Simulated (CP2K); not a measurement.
A run of CP2K 2026.2:

Contents of sic_scf.inp:

```
&GLOBAL
  PROJECT sic_scf
  RUN_TYPE ENERGY_FORCE
  PRINT_LEVEL LOW
&END GLOBAL
&FORCE_EVAL
  METHOD QS
  STRESS_TENSOR ANALYTICAL
  &DFT
    BASIS_SET_FILE_NAME BASIS_MOLOPT_UZH
    POTENTIAL_FILE_NAME GTH_POTENTIALS
    &MGRID
      CUTOFF 450
      REL_CUTOFF 60
      NGRIDS 4
    &END MGRID
    &QS
      METHOD GPW
      EPS_DEFAULT 1.0E-10
    &END QS
    &KPOINTS
      SCHEME MONKHORST-PACK 10 10 5
      GAMMA_CENTERED T
      SYMMETRY T
      SYMMETRY_BACKEND SPGLIB
    &END KPOINTS
    &SCF
      SCF_GUESS ATOMIC
      EPS_SCF 1.0E-6
      MAX_SCF 100
      ADDED_MOS 14
      CHOLESKY OFF
      EPS_EIGVAL 1.0E-7
      &DIAGONALIZATION ON
        ALGORITHM STANDARD
      &END DIAGONALIZATION
      &MIXING ON
        METHOD BROYDEN_MIXING
        ALPHA 0.4
        BETA 1.5
        NBUFFER 8
      &END MIXING
      &SMEAR ON
        METHOD GAUSSIAN
        SIGMA [eV] 0.05
      &END SMEAR
    &END SCF
    &XC
      &XC_FUNCTIONAL
        &GGA_X_B88
        &END GGA_X_B88
        &GGA_C_LYP
        &END GGA_C_LYP
      &END XC_FUNCTIONAL
    &END XC
    &PRINT
      &KPOINTS ON
      &END KPOINTS
      &MULLIKEN ON
      &END MULLIKEN
      &MO ON
        ENERGIES T
        OCCUPATION_NUMBERS T
        &EACH
          QS_SCF 0
        &END EACH
        ADD_LAST NUMERIC
      &END MO
      &LOWDIN ON
      &END LOWDIN
      &HIRSHFELD ON
        SHAPE_FUNCTION DENSITY
      &END HIRSHFELD
      &E_DENSITY_CUBE ON
        STRIDE 1
      &END E_DENSITY_CUBE
      &V_HARTREE_CUBE ON
        STRIDE 1
      &END V_HARTREE_CUBE
      &ELF_CUBE ON
        STRIDE 1
      &END ELF_CUBE
    &END PRINT
  &END DFT
  &SUBSYS
    &CELL
      A 3.0760000000 0.0000000000 0.0000000000
      B -1.5380000000 2.6638941420 0.0000000000
      C 0.0000000000 0.0000000000 5.0480000000
      PERIODIC XYZ
    &END CELL
    &COORD
      SCALED
      Si  0.6666666667 0.3333333333 0.5000000000
      Si  0.3333333333 0.6666666667 0.0000000000
      C   0.6666666667 0.3333333333 0.8850000000
      C   0.3333333333 0.6666666667 0.3850000000
    &END COORD
    &KIND Si
      BASIS_SET TZVP-MOLOPT-PBE-GTH-q4
      POTENTIAL GTH-BLYP-q4
    &END KIND
    &KIND C
      BASIS_SET TZVP-MOLOPT-PBE-GTH-q4
      POTENTIAL GTH-BLYP-q4
    &END KIND
    &PRINT
      &ATOMIC_COORDINATES ON
      &END ATOMIC_COORDINATES
      &CELL ON
      &END CELL
      &SYMMETRY ON
      &END SYMMETRY
    &END PRINT
  &END SUBSYS
  &PRINT
    &FORCES ON
    &END FORCES
    &STRESS_TENSOR ON
    &END STRESS_TENSOR
  &END PRINT
&END FORCE_EVAL
```

Potentials or basis: GTH_POTENTIALS Si GTH-BLYP-q4, C GTH-BLYP-q4; TZVP-MOLOPT-PBE-GTH basis.

Run with:

```console
$ OMP_NUM_THREADS=1 cp2k.psmp -i sic_scf.inp -o sic_scf.out
```

Hardware: 1 thread of Arm Neoverse V2, on a shared host.

Problem. How long does it take, and how much memory?

Solution. It took 93 s on 1 thread of Arm Neoverse V2 (shared host), peak memory 0.33 GiB. Counts: scf iterations 22, k points 42, basis 68, bands 22, force evaluations 1.
